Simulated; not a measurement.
# NaCrO2 (R-3m): settings compared, part 2 of 2

Earlier steps stand in the parts before.

### 3 Relaxation of cell and atoms, revPBE+D3(BJ), collinear spin, ferromagnetic start

input.yaml reads:

```yaml
crystal:
  lattice:
    - [1.4954021916, 0.8633708579, 5.2541103959]
    - [-1.4954021916, 0.8633708579, 5.2541103959]
    - [0.0, -1.7267417157, 5.2541103959]
  atoms:
    - { symbol: Cr, position: [0.0, 0.0, 0.0], spin: 3.0 }
    - { symbol: Na, position: [0.5, 0.5, 0.5] }
    - { symbol: O, position: [0.73280372, 0.73280372, 0.73280372] }
    - { symbol: O, position: [0.26719628, 0.26719628, 0.26719628] }
hamiltonian:
  xc: revpbe
  pseudopotentials: { kind: paw }
  dispersion: d3bj
magnetization:
  spin_polarized: true
kpoints:
  mp_grid: { grid: [10, 10, 10] }
scf:
  occupations: { method: fermi_dirac, width: 0.05 }
output:
  forces: true
  stress: true
  write_density: true
  write_potential: true
  elf: true
  volumetric_format: npy
relax:
  f_tol: 0.01
  max_steps: 40
  cell: { stress_tol: 0.05 }
```

Potentials or basis: built-in PAW.

Launch:

```sh
$ dft run input.yaml --threads 2 --pin off --max-ram 5632MiB --backend cpu --events-out ev --progress --plain --runs-dir out
```

Log:

```text
Warning: RAYON_NUM_THREADS=2 ignored (pool sized by the plan → 2); use --threads N
basis.fft_grid_basis auto: the FFT boxes are laid along the combinations [[1, -1, 0], [0, 1, 0], [0, -1, 1]] of the cell's own vectors, 2.991, 5.531 and 2.991 Å long. The dense box has 20×40×20 points. Along the cell's own vectors, as sized, it would have 40×40×40, 4.00 times as many. Of the 12 symmetry operations that the crystal satisfies within crystal.symmetry.tolerance (time reversal apart; of a slab, those that keep its plane) the dense box along the cell's own vectors carries 12, and the one as laid loses 8 of those. basis.fft_grid_basis: typed keeps the cell's own vectors: state it where this run's energies or levels are differenced outside the engine with another run's, or held beside a run that keeps those vectors. Those combinations have planes normal to reciprocal vector 3, as the cell's own vectors have. Each planar average written beside output.write_density, output.write_potential has a row for each plane of the box: 20. The volumetric files lie along those combinations, not along the cell's own vectors: a cube or XSF file states them, and fields.json those of NumPy files.
Engine: dft, x86_64-unknown-linux-gnu
Pseudopotentials: kind: paw
Pseudopotential: Cr, paw, valence charge 14, recommended cutoff 420 eV (normal), Cr.paw
Pseudopotential: Na, paw, valence charge 9, recommended cutoff 420 eV (normal), Na.paw
Pseudopotential: O, paw, valence charge 6, recommended cutoff 420 eV (normal), O.paw
Functional definition: revPBE
  parameter kappa = 1.245
  parameter beta = 0.06672455060314922
  exchange = pbe_x(kappa = kappa, mu = beta*pi^2/3)
  correlation = pbe_c(beta = beta)
Crystal: 4 atoms, lattice volume = 40.701 Å³
Basis set: ecut = 420 eV, 791 PW (Γ), FFT grids on a1−a2, a2, −a2+a3, exchange–correlation on 40×80×40 points (8 copies of the dense FFT grid, shifted against one another)
Bands: 23, of which v1, the nominal top of the filled ones, is band 18 counted from 1 (17 counted from 0)
Symmetry: 12 space group operations
Space group: R-3m (ITA 166), of the structure as read, at distance tolerance 3.4e-5 Å
Magnetic group: BNS 166.97 (UNI 1327), of the structure as read, at distance tolerance 3.4e-5 Å
k-points: 116 of 1000
Non-local potential: Cr, projectors of the file, l = 0: 3, l = 1: 2, l = 2: 3, l = 3: 1
Non-local potential: Na, projectors of the file, l = 0: 3, l = 1: 2, l = 2: 1
Non-local potential: O, projectors of the file, l = 0: 2, l = 1: 2, l = 2: 1
PAW form: soft (Blöchl's): semilocal exchange-correlation on the pseudo side does not see the compensation charge
PAW frozen core: Cr, regenerated for the run's functional, and the local potential with it (the file was generated under x = pbe(κ = 0.804, μ = 0.2195149727645171), c = pbe(β = 0.06672455060314922))
PAW frozen core: Na, regenerated for the run's functional, and the local potential with it (the file was generated under x = pbe(κ = 0.804, μ = 0.2195149727645171), c = pbe(β = 0.06672455060314922))
PAW frozen core: O, regenerated for the run's functional, and the local potential with it (the file was generated under x = pbe(κ = 0.804, μ = 0.2195149727645171), c = pbe(β = 0.06672455060314922))
PAW one-centre angular grid: Cr, 590 points (default); XC on 64 Gauss nodes
PAW one-centre angular grid: Na, 110 points (default); XC on 64 Gauss nodes
PAW one-centre angular grid: O, 110 points (default); XC on 64 Gauss nodes
Initial density: superposition of atomic densities (chi_scale 0.1, normalization cell, long waves kept (reshape's long-wave potential 0.10 eV rms))
Starting moments: Σ|m| = 3 μB on 1 of 4 sites
Initial wavefunctions: pseudopotential atomic-orbital guess
Functional: x = revpbe(κ = 1.245, μ = 0.2195149727645171), c = pbe(β = 0.06672455060314922)
SCF iter   1: F=—  HF=-6011.599874 eV  |F-HF|=—  |Δ(HF+E_count)|=         —  Δρ=5.26e-2 (↑5.26e-2 ↓4.47e-2)  dr2=1.86e0  dr2_m=3.41e-1  M=3.000 μB ∫|m|=3.034 μB  β_m=0.30  ethr=3.10e-3  ⟨swp⟩=5.0  Hψ=19751  notcnv=0
Mixer restart at iter 1: flushing history
preconditioner: auto → none  [insulator: Δε(μ)=0.657 eV  Ē_g=16.177 eV  σ=0.050 eV  W_gap=0.99  n_scr=16 (ndim 8)  ℏωp=29.1 eV  f_vac=0.000  D(μ)=0.00/eV (n_scr^D=0)  ε∞_Penn≈4.2]
SCF iter   2: F=—  HF=-6011.120997 eV  |F-HF|=—  |Δ(HF+E_count)|=   4.79e-1  Δρ=3.88e-2 (↑3.88e-2 ↓2.57e-2)  dr2=3.93e-1  dr2_m=2.18e-1  M=3.000 μB ∫|m|=3.048 μB  β_m=0.45  ethr=3.10e-3  ⟨swp⟩=2.1  Hψ=11161  notcnv=0  defer=167
[... 50 lines left out ...]
SCF 4 converged in 8 iterations: F = -6011.111031 eV  dr2 = 2.88e-12
relax step   4: F+E_penalty+E_count = -6011.11103145 eV  Δ(F+E_penalty+E_count) = -7.398e-4 eV  max|allowed force component| = 4.856e-4 eV/Å  Δτ_max = 0.0000 Å  P = +0.029 GPa  Ω = 40.881 Å³  stress off target by 3.01e-2 GPa  SCF on the basis re-selected at this cell (its energy is not comparable with the rows above)  (8 SCF iters)
basis re-selected at this cell: Δ(F+E_penalty+E_count) = -7.398e-4 eV, ΔP = +0.028 GPa vs the last step (what re-selecting the basis moved, of the pressure what is left beyond the Pulay correction that the steps carried, after the strain that the cell walked since its last selection, with what the two solves' SCF thresholds leave and, on support functions, any second-order correction that the steps lacked; it is no measure of the basis error at this ecutwfc). The dense FFT grid was sized anew with the basis: this SCF ran on 24×40×24 points, the steps before it on 20×40×20, so part of this shift can come from that change (see relax.cell in the input reference). This SCF's stress stands 3.01e-2 GPa from its target on what of the cell is left free (relax.cell.stress_tol is 5.00e-2 GPa) and its largest allowed force component is 4.86e-4 eV/Å (relax.f_tol is 1.00e-2 eV/Å): within both
SCF converged after 8 iterations
Magnetization: 3.0000 μB (19.0000 up, 16.0000 down)
Absolute magnetization: 3.0562 μB (∫|ρ↑−ρ↓|, with the PAW one-centre terms)
Spin contamination: 0.0192 ħ² per cell (⟨S²⟩ above its minimum at these occupations)
Per-site moments (μB) at R_I (Å): [(2.4387272150096586, 0.8332097183689223), (2.0177143144199456e-5, 0.9682297354739299), (0.018662309298903095, 0.833209718368923), (0.01866230929890315, 0.8332097183689223)]
Free energy (F): -6011.111031 eV
Harris-Foulkes:  -6011.111031 eV  (|F-HF|=2.73e-12)
Internal energy: -6011.111031 eV  (E = F + TS)
E sigma→0 (E₀):  -6011.111031 eV
Entropy (-TS):   -0.000000 eV (-0.000 meV/atom)
Fermi energy:    11.484757 eV
--- Per-component energies (eV) ---
  E_band       = -397.204102
  E_kinetic    = 815.148583
  E_local      = -3320.662032  (includes V_loc(G=0)·N_el)
  E_nonlocal   = 290.653233
  E_hartree    = 1292.199132
  E_xc         = -327.893628
  E_vxc        = -417.766830  (∫ρ·V_xc dr)
  E_paw        = -1782.192480  (= ΣΔE_a)
  E_vpaw       = -348.980496  (= ΣTr[D̂ρ^β])
  E_aug_tail   = 0.005128  (compensation charges beyond the density's cutoff)
  E_ewald      = -2976.449874
  E_disp       = -1.833684  (pairwise vdW)
  E_core_change = -0.085408  (= ΣΔE_core)
  E_smearing   = -0.000000  (= −TS)
  E_closure    = 0.000000  (closes the sum)
  Σ components = -6011.111031   (vs F -6011.111031, Δ=0.00e0)
--- Forces (eV/Å), atoms counted from 1 ---
  atom   1  Cr    -0.00000000     0.00000000    -0.00000000
  atom   2  Na     0.00000000     0.00000000     0.00000000
  atom   3  O      0.00000000    -0.00000000    -0.00048560
  atom   4  O     -0.00000000     0.00000000     0.00048560
  max |Σ_I F_I| component: 4.63e-18 eV/Å
--- Stress (GPa, compression-positive) ---
        0.030117       0.000000      -0.000000
        0.000000       0.030117      -0.000000
       -0.000000      -0.000000       0.028236
  P = ⅓ Tr σ = 0.0295 GPa (0.295 kbar)
--- Band table (eV; the first three rows and the last of 232) ---
  k-point 0 ↑: bands = ["-62.2582", "-40.8272", "-33.5766", "-33.4894", "-33.4894", "-12.6823", "-12.5422", "-12.5422", "-8.8843", "-7.3783", "4.0130", "5.5401", "5.5401", "8.0489", "8.3373", "8.3373", "9.5184", "9.5184", "10.4834", "13.4152", "13.4152", "14.0456", "17.8688"]
  k-point 1 ↑: bands = ["-62.2565", "-40.8250", "-33.5737", "-33.5054", "-33.4930", "-12.6723", "-12.5699", "-12.5471", "-8.7779", "-7.3999", "4.1716", "5.3920", "5.6103", "7.6771", "8.0402", "8.1477", "9.6800", "9.7759", "10.5218", "13.1558", "13.3796", "14.5198", "18.3231"]
  k-point 2 ↑: bands = ["-62.2520", "-40.8190", "-33.5663", "-33.5467", "-33.5022", "-12.6488", "-12.6373", "-12.5599", "-8.4967", "-7.4518", "4.5736", "5.1414", "5.7837", "6.5031", "7.5669", "8.1918", "9.7717", "10.1274", "10.5947", "12.7363", "13.3239", "15.6464", "19.1657"]
  k-point 115 ↓: bands = ["-59.2716", "-40.8282", "-30.5786", "-30.5679", "-30.5679", "-12.7086", "-12.5431", "-12.5431", "-8.5554", "-7.5660", "5.3233", "6.1102", "6.1102", "6.8783", "8.2873", "8.2873", "12.7476", "12.7476", "13.4662", "14.7886", "14.7886", "16.1578", "17.4253"]
--- Relaxed structure (3 steps of the walk, 3 accepted, 1 SCFs on fresh bases) ---
  F+E_penalty+E_count = -6011.11103145 eV   max|allowed force component| = 4.856e-4 eV/Å   (the final SCF, on the basis selected at the relaxed cell)
  cell:  # Å, volume = 40.8811 Å³
    - [1.497438279313427, 0.864546393673152, 5.263005189127359]
    - [-1.497438279313427, 0.864546393673152, 5.263005189127359]
    - [-6.818090748956405e-36, -1.729092787296219, 5.263005189135587]
  atoms:
    - { symbol: Cr, position: [8.598047455435142e-22, 8.598047455435139e-22, 8.59804745554139e-22] }
    - { symbol: Na, position: [0.5000000000000001, 0.5000000000000001, 0.5000000000000001] }
    - { symbol: O, position: [0.7327979156903875, 0.7327979156903875, 0.7327979156903875] }
    - { symbol: O, position: [0.2672020843096126, 0.2672020843096126, 0.26720208430961256] }
```

Wall time 18 s (2 threads of Intel Xeon Platinum 8488C (Sapphire Rapids), shared host); peak memory 0.56 GiB.

What came out:

```
Free energy                            : -6011.1110 eV
Relaxed volume                         : 10.22 Å³/atom
Relaxed cell                           : a = 5.540 Å, b = 5.540 Å, c = 5.540 Å, α = 31.37°, β = 31.37°, γ = 31.37°
Space group after relaxing (to 0.05 Å) : R-3m (No. 166)
Energy gained by relaxing              : 0.1 meV/atom
Ionic steps                            : 4
Pressure after relaxing                : 0.0 GPa
Band gap on the k mesh                 : 1.46 eV, indirect (least direct gap 1.69 eV)
Net moment                             : 3.00 μB per cell
Absolute moment                        : 3.06 μB per cell
Site moments                           : Cr +2.44; Na +0.00; O +0.02 μB
```

Step by step:
```tsv
step	energy change (eV)	largest force (eV/Å)	volume (Å³)
1	0.0000	0.0336	40.70
2	0.0000	0.0132	40.80
3	0.0003	0.0003	40.88
4	-0.0005	0.0005	40.88
```

Final structure:
```
Cr Na O
1.0
     1.49744    0.86455    5.26301
    -1.49744    0.86455    5.26301
     0.00000   -1.72909    5.26301
Cr Na O
1 1 2
Direct
  0.00000 0.00000 0.00000
  0.50000 0.50000 0.50000
  0.73280 0.73280 0.73280
  0.26720 0.26720 0.26720
```

Caveat: the plane-wave basis is chosen anew once the cell has moved, so the energies of steps on either side of that aren't comparable; the pressure holds a Pulay correction of +0.6 GPa for the finite cutoff; a cell with one magnetic atom can't hold antiferromagnetic order, which such compounds often take; the PAW data sets come from PBE, with cores solved anew for the run's functional, which leaves a small shift of forces and pressure. A k mesh can miss the band edges.

### 4 Relaxation of cell and atoms, revPBE+D4, collinear spin, ferromagnetic start

input.yaml: that of step 3 with these lines changed.

```diff
@@ -13,3 +13,3 @@
   pseudopotentials: { kind: paw }
-  dispersion: d3bj
+  dispersion: d4
 magnetization:
@@ -23,6 +23,2 @@
   stress: true
-  write_density: true
-  write_potential: true
-  elf: true
-  volumetric_format: npy
 relax:
```

Launch:

```sh
$ dft run input.yaml --threads 2 --pin off --max-ram 5632MiB --backend cpu --events-out ev --progress --plain --runs-dir out
```

Run time: 28 s. Hardware: 2 threads of Intel Xeon Platinum 8488C (Sapphire Rapids), shared host; peak memory 0.54 GiB.

The run converged. Its results:

| Quantity | Value |
| --- | --- |
| Free energy | -6010.6096 eV |
| Relaxed volume | 10.39 Å³/atom |
| Relaxed cell | a = 5.591 Å, b = 5.591 Å, c = 5.591 Å, α = 31.18°, β = 31.18°, γ = 31.18° |
| Space group after relaxing (to 0.05 Å) | R-3m (No. 166) |
| Energy gained by relaxing | 1.8 meV/atom |
| Ionic steps | 7 |
| Pressure after relaxing | 0.0 GPa |
| Band gap on the k mesh | 1.50 eV |
| Net moment | 3.00 μB per cell |
| Absolute moment | 3.06 μB per cell |
| Site moments | Cr +2.45; Na +0.00; O +0.02 μB |

Step by step:
```tsv
step	energy change (eV)	largest force (eV/Å)	volume (Å³)
1	0.0000	0.0020	40.70
2	-0.0036	0.0085	41.12
3	-0.0038	0.0009	41.51
4	-0.0037	0.0003	41.52
5	-0.0071	0.0009	41.52
6	-0.0069	0.0000	41.57
7	-0.0071	0.0000	41.57
```

Final structure:
```
CELL_PARAMETERS angstrom
1.50249 0.86746 5.31519
-1.50249 0.86746 5.31519
0.00000 -1.73492 5.31519
ATOMIC_POSITIONS crystal
Cr 0.00000 0.00000 0.00000
Na 0.50000 0.50000 0.50000
O 0.73216 0.73216 0.73216
O 0.26784 0.26784 0.26784
```

Caveat: the plane-wave basis is chosen anew once the cell has moved, so the energies of steps on either side of that aren't comparable; the pressure holds a Pulay correction of +0.6 GPa for the finite cutoff; a cell with one magnetic atom can't hold antiferromagnetic order, which such compounds often take; the PAW data sets come from PBE, with cores solved anew for the run's functional, which leaves a small shift of forces and pressure. A hybrid or GW would open this gap; revPBE tends to underestimate it.

### 5 Overview

```csv
level,gap on the mesh (eV),pressure (GPa),moment (μB),relaxed volume (Å³/atom)
RPBE+D4,1.55,0.0,3.00,10.46
revPBE+D3(BJ),1.46,0.0,3.00,10.22
revPBE+D4,1.50,0.0,3.00,10.39
```

Alike in all rows: task relaxation of cell and atoms; potentials or basis built-in PAW; spin collinear, ferromagnetic start; cell relaxed; k mesh 10 × 10 × 10; cutoff (eV) 420; smearing fermi-dirac 0.05 eV.

Caveats: the plane-wave basis is chosen anew once the cell has moved, so the energies of steps on either side of that aren't comparable; a cell with one magnetic atom can't hold antiferromagnetic order, which such compounds often take; the PAW data sets come from PBE, with cores solved anew for the run's functional, which leaves a small shift of forces and pressure.

Total energies depend on the potentials used, so only differences within one code and one set of settings carry meaning.
